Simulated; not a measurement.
## Energy ranking of NiBi structures

The calculation used DFT r2SCAN, scalar-relativistic, plane waves, PAW. Settings: cutoff 500 eV, Γ-centred meshes no coarser than 0.19 Å⁻¹ for metals and 0.3 Å⁻¹ for insulators (2π included), Gaussian smearing.

These are static lattice energies at zero pressure. Larger cells and other orderings weren't all tried, so the list isn't exhaustive. The k mesh leaves about 4 meV/atom of noise in metals. Spin–orbit coupling is left out. No run with spin kept a moment.

```json
{"#": "1", "started from": "database cell", "space group": "P6_3/mmc (No. 194)", "atoms": "4", "V (Å³/atom)": "19.2", "ΔE (meV/atom)": "0", "gap on mesh (eV)": "0.00"}
{"#": "2", "started from": "NaTl (B32) type", "space group": "Fd-3m (No. 227)", "atoms": "4", "V (Å³/atom)": "20.3", "ΔE (meV/atom)": "819", "gap on mesh (eV)": "0.00"}
```

The lowest structure: Space group P6_3/mmc (No. 194), hexagonal, a = 4.117 Å, c = 5.241 Å. Ni is coordinated by 2 Ni at 2.62 Å and 6 Bi at 2.71 Å; around Bi lie 6 Ni at 2.71 Å. Its energy against the elements is 0.03 eV/atom, so it is unstable even against them. The zero of energy is the lowest elemental structures computed at the same level; no fitted shifts are applied.

Space group P6_3/mmc (No. 194). a = 4.117 Å, b = 4.117 Å, c = 5.241 Å, α = 90.00°, β = 90.00°, γ = 120.00°
```
atom  site  symmetry       x       y       z
  Ni    2a      -3m.  0.0000  0.0000  0.5000
  Bi    2c      -6m2  0.3333  0.6667  0.2500
```

The second: Space group Fd-3m (No. 227), cubic, a = 6.875 Å. Around Ni lie 4 Bi at 2.98 Å, 4 Ni at 2.98 Å and 6 Bi at 3.44 Å; Bi is coordinated by 4 Bi at 2.98 Å, 4 Ni at 2.98 Å and 6 Ni at 3.44 Å.

Time and hardware: 6 of the runs behind this took 38 s to 9.1 min of wall time each (median 79 s), on 1 to 4 threads of Intel Xeon Platinum 8259CL (Skylake/Cascade Lake) or Intel Xeon Platinum 8488C (Sapphire Rapids), where recorded. Launch command of the longest: `dft run input.yaml --threads 1 --pin off --max-ram 2560MiB --backend cpu --events-out ev --progress --plain --runs-dir out`. Some hosts were shared, so the times are rough. The program was a development build.
